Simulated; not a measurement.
VBiPbO₅ — quadrupolar parameters

The cell is a computed structure from the Materials Project (it need not be an observed phase), taken as it stands.

Space group C2/m (No. 12); a = 13.4238, b = 5.6557, c = 7.2837 Å, β = 111.46°.

```
site  Wyckoff  site symmetry       x       y       z
   V       4i              m  0.8343  0.0000  0.3520
  Bi       4i              m  0.4871  0.0000  0.7497
  Pb       4i              m  0.8423  0.0000  0.8875
  O7       4g              2  0.5000  0.2369  0.0000
  O9       4i              m  0.3044  0.0000  0.7141
 O11       8j              1  0.6344  0.7494  0.7594
 O13       4i              m  0.1002  0.0000  0.3932
```

One atom of each set is listed; the run and its k-mesh use a cell of 16 atoms with edges of 7.28, 7.28, 7.28 Å.

The numbers come from a DFT calculation (r2SCAN, plane waves and PAW, scalar-relativistic, 500 eV cutoff, Γ-centred 4×4×3 k-points, Fermi–Dirac smearing 0.02 eV).

C_Q = eQV_zz/h, which is 24.18 MHz for Q = 1 b and V_zz = 10²¹ V/m²; η = (V_xx − V_yy)/V_zz.

51V: I = 7/2, Q = -52.00 mb; ²⁰⁹Bi: I = 9/2, Q = -516.0 mb; O-17: I = 5/2, Q = -25.58 mb. Q values from Pyykkö, Mol. Phys. 116, 1328 (2018).

| site | atoms | first shell | V_xx, V_yy, V_zz (10²¹ V/m²) | η | C_Q (MHz) |
| --- | --- | --- | --- | --- | --- |
| V | 2 | 4 O at 1.74–1.75 Å | 1.03, 1.42, -2.45 | 0.16 | 3.08 |
| Bi | 2 | 5 O at 2.22–2.41 Å | 16.62, 32.3, -48.9 | 0.32 | 610 |
| Pb | 2 | 3 O at 2.44–2.47 Å; also 6 O at 2.85–3.06 Å | 7.90, 10.89, -18.79 | 0.16 | – |
| O7 | 2 | 2 Bi at 2.22 Å, 2 Pb at 2.47 Å | -0.75, -3.87, 4.61 | 0.68 | -2.85 |
| O9 | 2 | 1 V at 1.74 Å; also 1 Bi at 2.37 Å, 2 Pb at 3.06 Å | -1.02, -2.72, 3.74 | 0.45 | -2.31 |
| O11 | 4 | 1 V at 1.75 Å; also 1 Bi at 2.41 Å, 2 Pb at 2.85–2.96 Å | -1.15, -2.08, 3.23 | 0.29 | -2.00 |
| O13 | 2 | 1 V at 1.74 Å; also 1 Pb at 2.44 Å, 2 Bi at 3.09 Å | -0.43, -1.69, 2.12 | 0.60 | -1.31 |

At Pb V_zz stands upright on the plane through its three neighbours (within 6°). At O9 V_zz points along its bond to V (within 5°).

Pb has no stable isotope with a ground-state quadrupole moment in the table, so no C_Q is given.

At this cell the r2SCAN pressure is -6 GPa, so with r2SCAN the cell would shrink if it were relaxed. The entry's cell may itself be off. The largest force is 1.0 eV/Å, so the atoms aren't at the calculated equilibrium and relaxing them would move these values. Spin–orbit coupling is left out, which by the program's warning shifts gradients at and beside Bi and Pb by some per cent, and by up to a factor of two.

Hardware: 1 thread of Arm Neoverse V1 (aarch64; 8 cores open to the job, memory cap 2.5 GiB, no GPU), a shared host with a load of 0.4 a core. Wall time 98 s, CPU time 98 s, peak memory 1.4 GiB.
